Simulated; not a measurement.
The following input was run with an electronic-structure code.

```yaml
crystal:
  lattice:
    - [1.5091997664, 0.8713368914, 5.49763]
    - [-1.5091997664, 0.8713368914, 5.49763]
    - [0.0, -1.7426737828, 5.49763]
  atoms:
    - { symbol: Na, position: [0.0, 0.0, 0.0] }
    - { symbol: Ru, position: [0.5, 0.5, 0.5], spin: 1.0 }
    - { symbol: O, position: [0.235, 0.235, 0.235] }
    - { symbol: O, position: [0.765, 0.765, 0.765] }
basis:
  ecutwfc: 420
kpoints:
  mp_grid: { grid: [9, 9, 9] }
hamiltonian:
  xc: pbe
scf:
  occupations: { method: gaussian, width: 0.1 }
  lower_state_search: "off"
output:
  forces: true
  stress: true
  eigenvalues: true
  populations: true
magnetization:
  spin_polarized: true
```

It can be run as
```bash
dft run input.yaml --threads 1 --pin off --backend cpu --events-out ev --progress --plain --runs-dir out  # memory cap (--max-ram) not shown
```

Level of theory: DFT PBE, scalar-relativistic, plane waves, PAW.

Abridged output (iterations and final results):

```
SCF iter   1: F=—  HF=-8502.486502 eV  |F-HF|=—  |Δ(HF+E_count)|=         —  Δρ=8.34e-2 (↑8.34e-2 ↓6.55e-2) dr2=1.75e1  dr2_m=8.73e-2  M=0.870 μB ∫|m|=0.871 μB  β_m=0.30  ethr=3.10e-3  ⟨swp⟩=5.0  Hψ=15207  notcnv=0
spin=Collinear: Kerker preconditioning applied to the charge; magnetization (m = ρ↑ − ρ↓) channel mixes plain (no charge-response kernel on spin).
SCF iter   2: F=—  HF=-8500.731608 eV  |F-HF|=—  |Δ(HF+E_count)|=    1.75e0  Δρ=5.06e-2 (↑5.06e-2 ↓4.23e-2) dr2=5.16e0  dr2_m=4.91e-2  M=1.006 μB ∫|m|=1.016 μB  β_m=1.00  ethr=3.10e-3  ⟨swp⟩=2.8  Hψ=8869  notcnv=0  defer=31
SCF iter   3: F=—  HF=-8499.878848 eV  |F-HF|=—  |Δ(HF+E_count)|=   8.53e-1  Δρ=2.30e-2 (↑2.30e-2 ↓2.27e-2) dr2=1.83e0  dr2_m=1.25e-3  M=1.000 μB ∫|m|=1.015 μB  β_m=0.30  ethr=3.10e-3  ⟨swp⟩=2.4  Hψ=8470  notcnv=0
SCF iter   4: F=—  HF=-8499.411750 eV  |F-HF|=—  |Δ(HF+E_count)|=   4.67e-1  Δρ=1.56e-2 (↑1.35e-2 ↓1.56e-2) dr2=3.60e-1  dr2_m=6.73e-3  M=1.000 μB ∫|m|=1.010 μB  β_m=0.30  ethr=3.10e-3  ⟨swp⟩=2.7  Hψ=7480  notcnv=0
SCF iter   5: F=—  HF=-8499.308721 eV  |F-HF|=—  |Δ(HF+E_count)|=   1.03e-1  Δρ=1.01e-2 (↑1.01e-2 ↓8.09e-3) dr2=1.62e-1  dr2_m=2.17e-3  M=1.000 μB ∫|m|=1.011 μB  β_m=1.00  ethr=9.73e-4  ⟨swp⟩=2.1  Hψ=8893  notcnv=0
SCF iter   6: F=—  HF=-8499.284831 eV  |F-HF|=—  |Δ(HF+E_count)|=   2.39e-2  Δρ=4.22e-3 (↑4.22e-3 ↓3.83e-3) dr2=3.66e-2  dr2_m=9.43e-4  M=1.000 μB ∫|m|=1.012 μB  β_m=0.30  ethr=4.38e-4  ⟨swp⟩=2.0  Hψ=4872  notcnv=0
SCF iter   7: F=—  HF=-8499.277151 eV  |F-HF|=—  |Δ(HF+E_count)|=   7.68e-3  Δρ=3.22e-3 (↑3.12e-3 ↓3.22e-3) dr2=9.19e-3  dr2_m=1.13e-3  M=1.000 μB ∫|m|=1.012 μB  β_m=0.30  ethr=9.89e-5  ⟨swp⟩=2.6  Hψ=6544  notcnv=0
SCF iter   8: F=—  HF=-8499.278928 eV  |F-HF|=—  |Δ(HF+E_count)|=   1.78e-3  Δρ=1.96e-3 (↑1.96e-3 ↓1.38e-3) dr2=2.07e-3  dr2_m=6.52e-4  M=1.000 μB ∫|m|=1.012 μB  β_m=0.30  ethr=2.48e-5  ⟨swp⟩=2.0  Hψ=6749  notcnv=0
SCF iter   9: F=—  HF=-8499.279402 eV  |F-HF|=—  |Δ(HF+E_count)|=   4.75e-4  Δρ=1.45e-3 (↑1.30e-3 ↓1.45e-3) dr2=8.46e-4  dr2_m=5.59e-4  M=1.000 μB ∫|m|=1.012 μB  β_m=0.30  ethr=5.60e-6  ⟨swp⟩=1.4  Hψ=5237  notcnv=0
Mixer restart at iter 9: flushing history
spin-set hold released at iteration 9 (site moments contracting): the magnetisation degrees of freedom join the quasi-Newton model from the next iteration; the mixer history was flushed
SCF iter  10: F=—  HF=-8499.279818 eV  |F-HF|=—  |Δ(HF+E_count)|=   4.16e-4  Δρ=1.36e-3 (↑9.66e-4 ↓1.36e-3) dr2=6.34e-4  dr2_m=4.17e-4  M=1.000 μB ∫|m|=1.012 μB  β_m=0.49  ethr=2.29e-6  ⟨swp⟩=1.0  Hψ=4022  notcnv=0
SCF iter  11: F=—  HF=-8499.280613 eV  |F-HF|=—  |Δ(HF+E_count)|=   7.95e-4  Δρ=4.74e-4 (↑3.67e-4 ↓4.74e-4) dr2=2.47e-4  dr2_m=3.41e-5  M=1.000 μB ∫|m|=1.012 μB  β_m=0.63  ethr=1.71e-6  ⟨swp⟩=2.1  Hψ=6091  notcnv=0
SCF iter  12: F=—  HF=-8499.280702 eV  |F-HF|=—  |Δ(HF+E_count)|=   8.84e-5  Δρ=1.74e-4 (↑1.74e-4 ↓1.51e-4) dr2=5.89e-5  dr2_m=1.43e-6  M=1.000 μB ∫|m|=1.013 μB  β_m=0.72  ethr=6.67e-7  ⟨swp⟩=2.0  Hψ=6162  notcnv=0
SCF iter  13: F=—  HF=-8499.280713 eV  |F-HF|=—  |Δ(HF+E_count)|=   1.14e-5  Δρ=1.28e-4 (↑7.25e-5 ↓1.28e-4) dr2=3.52e-5  dr2_m=1.42e-6  M=1.000 μB ∫|m|=1.013 μB  β_m=0.86  ethr=1.59e-7  ⟨swp⟩=1.7  Hψ=4844  notcnv=0
SCF iter  14: F=—  HF=-8499.280709 eV  |F-HF|=—  |Δ(HF+E_count)|=   4.03e-6  Δρ=4.46e-5 (↑3.76e-5 ↓4.46e-5) dr2=7.31e-6  dr2_m=5.13e-8  M=1.000 μB ∫|m|=1.013 μB  β_m=0.85  ethr=9.50e-8  ⟨swp⟩=2.3  Hψ=5535  notcnv=0
SCF iter  15: F=—  HF=-8499.280707 eV  |F-HF|=—  |Δ(HF+E_count)|=   1.95e-6  Δρ=1.58e-5 (↑1.10e-5 ↓1.58e-5) dr2=5.51e-7  dr2_m=1.48e-8  M=1.000 μB ∫|m|=1.013 μB  β_m=0.83  ethr=1.98e-8  ⟨swp⟩=2.0  Hψ=5936  notcnv=0
SCF iter  16: F=-8499.280707 eV  HF=-8499.280707 eV  |F-HF|=2.18e-8  |Δ(HF+E_count)|=   1.50e-7  Δρ=4.54e-6 (↑4.39e-6 ↓4.54e-6) dr2=3.49e-8  dr2_m=7.99e-10  M=1.000 μB ∫|m|=1.013 μB  ethr=2.70e-10  ⟨swp⟩=3.0  Hψ=16506  notcnv=0
SCF 1 converged in 16 iterations: F = -8499.280707 eV  dr2 = 3.49e-8
SCF converged after 16 iterations
Magnetization: 1.0000 μB (19.0000 up, 18.0000 down)
Absolute magnetization: 1.0126 μB (∫|ρ↑−ρ↓|, with the PAW one-centre terms)
Spin contamination: 0.0023 ħ² per cell (⟨S²⟩ above its minimum at these occupations)
Per-site moments (μB) at R_I (Å): [(0.00018009, 0.98198827), (0.70151829, 0.85608139), (0.04862884, 0.85608139), (0.04862884, 0.85608139)]
Free energy (F): -8499.280707 eV
Harris-Foulkes:  -8499.280707 eV  (|F-HF|=2.18e-8)
Internal energy: -8499.268014 eV  (E = F + TS)
E sigma→0 (E₀):  -8499.274360 eV
Entropy (-TS):   -0.012693 eV (-3.173 meV/atom)
Fermi energy:    12.736271 eV
--- Per-component energies (eV) ---
  E_band       = -335.785831
  E_kinetic    = 986.013096
  E_local      = -3534.899042  (includes V_loc(G=0)·N_el)
  E_nonlocal   = 558.286112
  E_hartree    = 1232.526703
  E_xc         = -376.553911
  E_vxc        = -476.925814  (∫ρ·V_xc dr)
  E_paw        = -4040.697539  (= ΣΔE_a)
  E_vpaw       = -333.317886  (= ΣTr[D̂ρ^β])
  E_aug_tail   = 0.004800  (compensation charges beyond the density's cutoff)
  E_ewald      = -3323.948233
  E_smearing   = -0.012693  (= −TS)
--- Forces (eV/Å), atoms counted from 1 ---
  atom   1  Na     0.00000000     0.00000000     0.00000000
  atom   2  Ru     0.00000000     0.00000000     0.00000000
  atom   3  O      0.00000000     0.00000000     0.66098428
  atom   4  O      0.00000000     0.00000000    -0.66098428
--- Stress (GPa, compression-positive) ---
        6.621408       0.000000       0.000000
        0.000000       6.621408       0.000000
        0.000000       0.000000       2.886180
  P = ⅓ Tr σ = 5.3763 GPa (53.763 kbar)
--- Band table (eV; the first three rows and the last of 170) ---
  k-point 0 ↑: bands = ["-60.9179", "-39.4949", "-30.9320", "-30.8464", "-30.8464", "-11.4582", "-11.3420", "-11.3420", "-7.5565", "-6.2692", "4.8404", "6.0205", "6.0205", "8.8178", "9.2780", "9.2780", "10.7076", "10.7076", "11.7850", "14.7876", "14.8940", "14.8940", "19.1330"]
  k-point 1 ↑: bands = ["-60.9146", "-39.4924", "-30.9255", "-30.8818", "-30.8543", "-11.4479", "-11.3728", "-11.3476", "-7.4260", "-6.3204", "5.0599", "5.9123", "6.1321", "8.4689", "8.9074", "8.9586", "10.8842", "11.1011", "11.8474", "14.5317", "14.8770", "15.4183", "19.7179"]
  k-point 2 ↑: bands = ["-60.9061", "-39.4858", "-30.9710", "-30.9085", "-30.8744", "-11.4497", "-11.4199", "-11.3620", "-7.1055", "-6.4309", "5.4528", "5.9839", "6.3645", "7.1121", "8.4375", "9.0099", "10.8779", "11.6462", "12.0653", "14.0995", "14.8926", "16.7858", "20.4683"]
  k-point 84 ↓: bands = ["-60.2697", "-39.4922", "-30.2877", "-30.1835", "-30.1553", "-11.4616", "-11.3716", "-11.3473", "-7.1768", "-6.4047", "5.8381", "6.0051", "6.3868", "8.2375", "8.6115", "9.0062", "11.4361", "11.6922", "12.6951", "14.6932", "15.2591", "17.3780", "17.8742"]
--- Löwdin populations: 4 sites ---
  site symbol q [e]    m [muB]
     0     Na      8.2567     0.0018
     1     Ru     15.0473     0.8848
     2      O      6.7849     0.0559
     3      O      6.7849     0.0559
  spilling = 0.003410 (of n_electrons = 37.000000)
```

The run converged.

The k mesh is coarse.

Cost: a run of the PBE single point behind this (4 atoms in its input) took 18 s on one thread (processor not recorded). The program was a development build.
